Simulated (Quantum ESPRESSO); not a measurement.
AgAu under changes of volume

One of the cells (17.522 Å³/atom); the others are scaled copies at fixed shape and fractional positions:

```
CELL_PARAMETERS angstrom
2.93517 0.00000 0.00000
-1.46758 2.54193 0.00000
0.00000 0.00000 4.69691
ATOMIC_POSITIONS crystal
Au 0.66667 0.33333 0.00000
Ag 0.00000 0.00000 0.50000
```

The cell comes from a database or a generator and needn't be the stable form of this composition.

- Program: Quantum ESPRESSO 7.5
- Functional: PBE
- Potentials or basis: SSSP 1.3 efficiency PBE
- Cutoff: 816 eV
- Density cutoff: 3265 eV
- k mesh: 10 × 10 × 6
- Occupations: fermi-dirac, width 0.05 eV
- Spin: no spin polarisation

| volume (Å³/atom) | energy over the lowest point (meV/atom) | pressure (GPa) |
| --- | --- | --- |
| 16.470 | 47.03 | 11.6 |
| 16.821 | 25.42 | 8.1 |
| 17.171 | 10.93 | 5.1 |
| 17.522 | 2.69 | 2.4 |
| 17.872 | 0.00 | 0.0 |
| 18.223 | 2.18 | -2.1 |
| 18.573 | ? | ? |

Q: What does the run at 18.573 Å³/atom give?

A: Energy over the lowest point 8.61 meV/atom; pressure -3.9 GPa.

Worked out: A Birch-Murnaghan fit of order 3 (a polynomial in V^(-2/3)) to the other rows has its minimum at 17.88 Å³/atom with B0 = V·E''(V) = 113 GPa and B' = 5.3 at fixed shape and positions, which overstates the stiffness. It gives 8.67 meV/atom at 18.573 Å³/atom, against the run's 8.61, and -dE/dV = -3.9 GPa, against -3.9.

Energies are extrapolated to zero smearing.

Cost: 7 timed runs behind this (PBE single point; inputs of 2 atoms) needed 23 to 32 s of wall time each (median 26 s), on 2 MPI ranks of Intel Xeon Platinum 8488C (Sapphire Rapids). Launch command: `OMP_NUM_THREADS=1 mpirun -n 2 pw.x -nk 2 -in pw.in > pw.out`. The hosts were shared with other jobs, which can slow a run.
